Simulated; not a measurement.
**HgTe on a mismatched substrate**

Computed with an electronic-structure code, DFT PBEsol, scalar-relativistic, plane waves, PAW. Run with 420 eV cutoff, 12×12×4 k-mesh, Gaussian smearing of 0.02 eV, no spin polarisation.

Starting point, cell and atoms relaxed:

```
Hg Te
1.0
     4.51291    0.00000    0.00000
    -2.25646    3.90830    0.00000
     0.00000    0.00000   10.15632
Hg Te
3 3
Direct
  0.35569 0.35569 0.00000
  0.00000 0.64431 0.66667
  0.64431 0.00000 0.33333
  0.45872 0.45872 0.50000
  0.00000 0.54128 0.16667
  0.54128 0.00000 0.83333
```

The a-b plane is strained alike in both directions, as on a substrate, while c and the atoms relax within the symmetry that the strain leaves. Stress is positive in compression; energies are free energies at the smearing used, per atom.

Spin–orbit coupling is left out, which can shift energies with elements as heavy as these.

| strain (%) | c (Å) | σ in plane (GPa) | ΔE (meV/atom) |
| --- | --- | --- | --- |
| -3.0 | 10.4363 | 1.37 | 7.40 |
| -2.0 | 10.3414 | 0.88 | 3.19 |
| -1.0 | 10.2483 | 0.42 | 0.77 |
| +0.0 | 10.1563 | -0.01 | 0.00 |
| +1.0 | 10.0633 | -0.40 | 0.74 |
| +2.0 | 9.9726 | -0.76 | 2.88 |
| +3.0 | 9.8840 | -1.08 | 6.28 |

**Question.** Get the biaxial modulus twice, from the stresses and from the energies of the innermost pair.

**Answer.** From stress: M = −Δσ/Δε = (0.42 − (-0.40)) / 0.020 = 41 GPa. Two in-plane directions each store σε/2, so the energy density is Mε²: M = (mean ΔE)/(V ε²) = 0.76 meV / (29.856 Å³ × 0.010²) × 0.16022 GPa Å³/meV = 41 GPa. The two agree.

**Question.** How well does Mε², with M from the stresses, predict the outermost points?

**Answer.** 6.8 meV predicted against 7.4 computed at -3.0 %; 6.8 meV predicted against 6.3 computed at +3.0 %. Compression costs more than stretching, the usual sign of bonds that stiffen as they shorten.

**Question.** How does c respond, and up to what thickness can a film with 1 % or 2 % misfit stay coherent on a thick substrate?

**Answer.** c answers with ε_c = −0.91 ε. In an isotropic solid that ratio is 2ν/(1 − ν), so ν = r/(2 + r) = 0.31. A film of thickness h stores Mε²h per area, 4.1 mJ/m² per nm at 1 %. The Matthews–Blakeslee balance for pure edge misfit dislocations, h = b/(8πf(1 + ν)) × (ln(h/b) + 1), with b taken as the in-plane vector a = 4.51 Å, solved by iteration, gives 4.5 nm at f = 1 % and 1.5 nm at 2 %. This is an isotropic estimate in which the moduli cancel; the real Burgers vector, glide system, anisotropy and slow kinetics can shift it by a factor of a few, mostly upward.

This form isn't the usual stable structure of the compound.

Run times: 14 of the runs behind this (inputs of 6 atoms) took 64 s to 3.1 min of wall time each (median 2 min), on one thread of Arm Neoverse V2 or Intel Xeon 6975P-C (Granite Rapids). Of these: PBEsol single point, 64 s; PBEsol cell relaxation (6 runs), 2.3 to 2.6 min each. Launch command: `dft run input.yaml --threads 1 --pin off --max-ram 2560MiB --backend cpu --events-out ev --progress --plain --runs-dir out`. This isn't a like-for-like benchmark. The hosts were shared, so the times are rough. The program was a development build.
